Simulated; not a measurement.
Level of theory: DFT PBE, scalar-relativistic, plane waves, PAW. Settings: cutoff 420 eV, Γ-centred meshes spaced at most about 0.3 Å⁻¹, and about 0.25 Å⁻¹ or finer for metals (2π included), Gaussian smearing. No spin polarisation.

All energies are static (0 K, no zero-point motion).

Question: Which of these relaxed structures of CsAs is the lowest in energy?
A. Space group Pm-3m (No. 221), cubic, a = 4.294 Å. Cs is surrounded by 8 As at 3.72 Å and 6 Cs at 4.29 Å; As is surrounded by 8 Cs at 3.72 Å and 6 As at 4.29 Å.
B. Space group P-6m2 (No. 187), hexagonal, a = 3.671 Å, c = 5.995 Å. Around Cs lie 6 Cs at 3.67 Å and 6 As at 3.67 Å; As has 6 As at 3.67 Å and 6 Cs at 3.67 Å.
C. Space group P-62m (No. 189), hexagonal, a = 12.576 Å, c = 10.611 Å. Cs on a site of symmetry m has 4 As at 3.55–3.72 Å, 6 Cs at 3.95–4.30 Å, 4 As at 4.00–4.07 Å and 1 Cs at 4.79 Å; Cs on a second site of symmetry m has 7 As at 3.85–4.20 Å, 6 Cs at 3.95–4.46 Å and 1 Cs at 5.00 Å; Cs on a site of symmetry 3m is surrounded by 3 As at 3.65 Å, 4 Cs at 3.90–3.95 Å, 6 As at 4.32 Å and 3 Cs at 4.79 Å; As on a site of symmetry m is surrounded by 2 As at 2.50 Å, 6 Cs at 3.68–4.05 Å and 2 Cs at 4.32 Å; 4 more sites not described.
D. Space group P4/nmm (No. 129), tetragonal, a = 3.863 Å, c = 11.456 Å. Cs has 1 As at 3.37 Å, 4 As at 3.78 Å and 4 Cs at 3.86 Å; As is surrounded by 4 As at 2.84 Å, 1 Cs at 3.37 Å and 4 Cs at 3.78 Å.

Answer: C. The next of these, D, lies 0.32 eV/atom higher. Forms: C P-62m; D P4/nmm; B P-6m2; A caesium chloride type, Pm-3m. Counting As atoms around Cs (those within 1.25 times the shortest such distance or 1.15 times the sum of covalent radii, 1.27 where that leaves under three; a plus sign parts nearer from farther groups; a slash parts the counts of unlike sites): C has Cs 7/8/3+6; D has Cs 1+4; B has Cs 6; A has Cs 8. C holds As–As units of three or more atoms (shortest 2.48 Å) (bonds between like non-metal atoms; other contacts aren't counted). Origin: A, B and D, invented; C, reached from a cell as deposited in COD.

The k mesh leaves some 4 meV/atom of noise in the energy of each metallic cell. Cells relaxed within their symmetry can be saddle points. Some types were kept out of the candidates beforehand, so the set may lack a known form.
